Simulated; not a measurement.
## Band structure of LaSb

```
La Sb
1.0
     0.00000    3.24500    3.24500
     3.24500    0.00000    3.24500
     3.24500    3.24500    0.00000
La Sb
1 1
Direct
  0.00000 0.00000 0.00000
  0.50000 0.50000 0.50000
```

Atom numbers follow the list: La1, Sb2.

The cell is COD entry 1537613, as deposited and not checked against the literature; nothing was relaxed.

Spin–orbit coupling is left out, though it moves levels of the heavy atoms by tenths of an eV or more.

Theory: DFT, PBE, all-electron LAPW, scalar-relativistic.

Settings: a Γ-centred 10×10×10 k mesh, Fermi–Dirac smearing of 0.05 eV, basis error target 1 meV/atom, no spin polarisation.

Points in fractions of the reciprocal vectors of this cell: Γ (0, 0, 0), X (0.5, 0, 0.5), U (0.625, 0.25, 0.625), K (0.375, 0.375, 0.75), L (0.5, 0.5, 0.5), W (0.5, 0.25, 0.75). The path joins them by straight lines in the order Γ–X–U–K–Γ–L–W–X; legs that retrace an earlier one aren't tabulated. Energies are in eV from the Fermi level.

(1) Is there a gap?

(2) List the levels between -14 and 1.5 eV at the symmetry points.

Answers

(1) None at this level of theory (metallic, semimetallic, or a small gap that the functional closes).

(2) 
Γ: -8.95, 0.20 (×3), 1.28 (×3)
X: -8.38, -1.50, -0.28 (×2), -0.25
U: -8.11, -1.84, -1.48, -1.01, 1.03
K: -8.11, -1.84, -1.48, -1.01, 1.03
L: -7.63, -3.23, -1.64 (×2)
W: -8.08, -1.76, -1.39 (×2)

Cost: the run behind this (2 atoms in its input) took 22 s (wall time) on one thread (processor not recorded). The program was a development build.
